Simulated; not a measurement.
Method: DFT PBE+D3(BJ), scalar-relativistic, plane waves, PAW. All cells share a 420 eV cutoff and Γ-centred k meshes spaced at most about 0.3 Å⁻¹ (2π included). No spin polarisation.

These are static total energies at zero pressure.

Two forms of BaBr₂ were relaxed alike.

A.

```
Ba Br
1.0
     8.22568    0.00000    0.00000
     0.00000    4.95488    0.00000
     0.00000    0.00000    9.90808
Ba Br
4 8
Direct
  0.24643 0.25000 0.88370
  0.75357 0.75000 0.11630
  0.74643 0.25000 0.61630
  0.25357 0.75000 0.38370
  0.02636 0.25000 0.16892
  0.97364 0.75000 0.83108
  0.52636 0.25000 0.33108
  0.47364 0.75000 0.66892
  0.35703 0.75000 0.07121
  0.64297 0.25000 0.92879
  0.85703 0.75000 0.42879
  0.14297 0.25000 0.57121
```

B.

```
Ba Br
1.0
     4.02581    0.00000    0.00000
     0.00000    4.02581    0.00000
     0.00000    0.00000    7.40106
Ba Br
1 2
Direct
  0.00000 0.00000 0.00000
  0.50000 0.50000 0.23901
  0.50000 0.50000 0.76099
```

Question: Which form is favoured at zero pressure, and by what margin per atom?

Answer: A is lower, by 240 meV/atom. A has space group Pnma (No. 62), 33.7 Å³/atom and a gap of 4.29 eV on its mesh; B has space group P4/mmm (No. 123), 40.0 Å³/atom and a gap of 2.41 eV. Counting Br atoms around Ba (those within 1.25 times the shortest such distance or 1.15 times the sum of covalent radii; a plus sign parts nearer from farther groups), A has Ba 7+2 and B has Ba 8. In A, Ba has 7 Br at 3.21–3.38 Å and 2 Br at 3.76 Å; Br on its first site is surrounded by 3 Ba at 3.36–3.38 Å, 2 Ba at 3.76 Å, 8 Br at 3.80–4.19 Å and 2 Br at 4.42 Å; Br on its second site has 4 Ba at 3.21–3.29 Å and 8 Br at 3.70–4.10 Å. In B, Ba has 8 Br at 3.35 Å and 4 Ba at 4.03 Å; around Br lie 4 Ba at 3.35 Å, 1 Br at 3.54 Å and 5 Br at 3.86–4.03 Å. Origin: A, reached from a Materials Project cell; B, invented.

Kohn–Sham gaps at this level usually fall short of measured ones. Cells relaxed within their symmetry can be saddle points.
